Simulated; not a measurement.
The following input was run with an electronic-structure code.

```yaml
crystal:
  lattice:
    - [0.0, 2.51201916, 2.51201916]
    - [2.51201916, 0.0, 2.51201916]
    - [2.51201916, 2.51201916, 0.0]
  atoms:
    - { symbol: Sc, position: [0.5, 0.5, 0.5] }
    - { symbol: S, position: [0.0, 0.0, 0.0] }
basis:
  ecutwfc: 420
kpoints:
  mp_grid: { grid: [14, 14, 14] }
hamiltonian:
  xc: pbesol
scf:
  occupations: { method: gaussian, width: 0.1 }
output:
  forces: true
  stress: true
  eigenvalues: true
  populations: true
```

It can be run as
```bash
dft run input.yaml --threads 1 --pin off --backend cpu --events-out ev --progress --plain --runs-dir out  # memory cap (--max-ram) not shown
```

The calculation used DFT PBEsol, scalar-relativistic, plane waves, PAW.

From the run's log, abridged (final results; tables in files aren't shown):

```
SCF 1 converged in 7 iterations: F = -3000.215126 eV  dr2 = 6.84e-10
SCF converged after 7 iterations
Free energy (F): -3000.215126 eV
Harris-Foulkes:  -3000.215126 eV  (|F-HF|=4.47e-10)
Internal energy: -3000.208735 eV  (E = F + TS)
E sigma→0 (E₀):  -3000.211931 eV
Entropy (-TS):   -0.006391 eV (-3.196 meV/atom)
Fermi energy:    13.551842 eV
--- Per-component energies (eV) ---
  E_band       = -103.832899
  E_kinetic    = 377.158936
  E_local      = -813.176261  (includes V_loc(G=0)·N_el)
  E_nonlocal   = 112.238914
  E_hartree    = 281.730401
  E_xc         = -203.898275
  E_vxc        = -221.858699  (∫ρ·V_xc dr)
  E_paw        = -1516.752462  (= ΣΔE_a)
  E_vpaw       = -121.657051  (= ΣTr[D̂ρ^β])
  E_aug_tail   = 0.000013  (compensation charges beyond the density's cutoff)
  E_ewald      = -1237.700975
  E_core_change = 0.190974  (= ΣΔE_core)
  E_smearing   = -0.006391  (= −TS)
--- Forces (eV/Å), atoms counted from 1 ---
  atom   1  Sc     0.00000000     0.00000000     0.00000000
  atom   2  S      0.00000000     0.00000000     0.00000000
--- Stress (GPa, compression-positive) ---
        9.335857       0.000000       0.000000
        0.000000       9.335857       0.000000
        0.000000       0.000000       9.335857
  P = ⅓ Tr σ = 9.3359 GPa (93.359 kbar)
--- Band table (eV; the first three rows and the last of 104) ---
  k-point 0: bands = ["-36.2420", "-14.9545", "-14.9545", "-14.9545", "-2.3662", "10.6901", "10.6901", "10.6901", "13.1366", "13.1366", "13.1366", "13.7289", "13.7289", "16.9681", "22.2816", "24.5138", "24.5138"]
  k-point 1: bands = ["-36.2406", "-14.9697", "-14.9558", "-14.9558", "-2.2968", "10.2639", "10.4524", "10.4524", "13.2508", "13.2508", "13.2906", "14.0263", "14.0263", "17.2631", "22.3100", "24.4044", "24.4044"]
  k-point 2: bands = ["-36.2368", "-15.0118", "-14.9592", "-14.9592", "-2.0963", "9.3302", "9.9479", "9.9479", "13.5175", "13.5175", "13.5454", "14.7744", "14.7744", "17.9876", "22.1606", "24.0158", "24.0158"]
  k-point 103: bands = ["-36.2054", "-15.1292", "-15.0984", "-15.0577", "-0.8132", "7.4190", "7.8036", "8.0010", "13.8709", "14.9817", "15.7092", "16.2271", "16.3637", "20.8263", "21.7144", "21.7836", "23.1194"]
--- Löwdin populations: 2 sites ---
  site symbol q [e]
     0     Sc     10.5881
     1      S      6.2907
  spilling = 0.007129 (of n_electrons = 17.000000)
```

The calculation finished and met its thresholds.

Spin polarisation was left out, and a magnetic state may lie lower.

The PBEsol single point behind this (2 atoms in its input) needed 2.3 s of wall time on one thread (processor not recorded). The program was a development build.
